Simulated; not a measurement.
## NaRhO$_{2}$ (R-3m)

All numbers below come from an electronic-structure code, DFT PBE, scalar-relativistic, plane waves, PAW.

Cutoff 420 eV; k points 12×12×12 on the computed 4-atom cell (Γ-centred); Gaussian smearing, width 0.02 eV; no spin polarisation.

The structure is relaxed at this level of theory with its symmetry kept. Whether it is the stable form of this composition wasn't checked.

```xyz
4
Lattice="1.5784 0.9113 5.1653 -1.5784 0.9113 5.1653 0.0000 -1.8226 5.1653" Properties=species:S:1:pos:R:3 pbc="T T T"
Na    0.0000    0.0000    0.0000
Rh    0.0000    0.0000    7.7479
O     0.0000    0.0000    3.6004
O     0.0000    0.0000   11.8954
```

| Property | Result |
| --- | --- |
| Space group | R-3m (No. 166) |
| Volume per atom | 75.2 bohr³ |
| Formation energy from the elements' standard states (uncorrected) | -1.122 eV/atom |
| Kohn–Sham band gap | 1.25 eV |
| Löwdin character of the top 1 eV of the valence band | Rh 4d 76 %, O 2p 22 % |
| Löwdin character of the lowest 1 eV of the conduction band | Rh 4d 58 %, O 2p 32 % |
| Bader charges (e) | Na (1 in the cell) 0.86, Rh (1 in the cell) 1.17, O (2 in the cell) -1.02 |

A ferromagnetic start lost its moments in a first run, so spin was left out; other magnetic orders weren't tried.

Cost: 1 run of about 0.82 core-minutes, on Arm Neoverse V2 (shared hosts).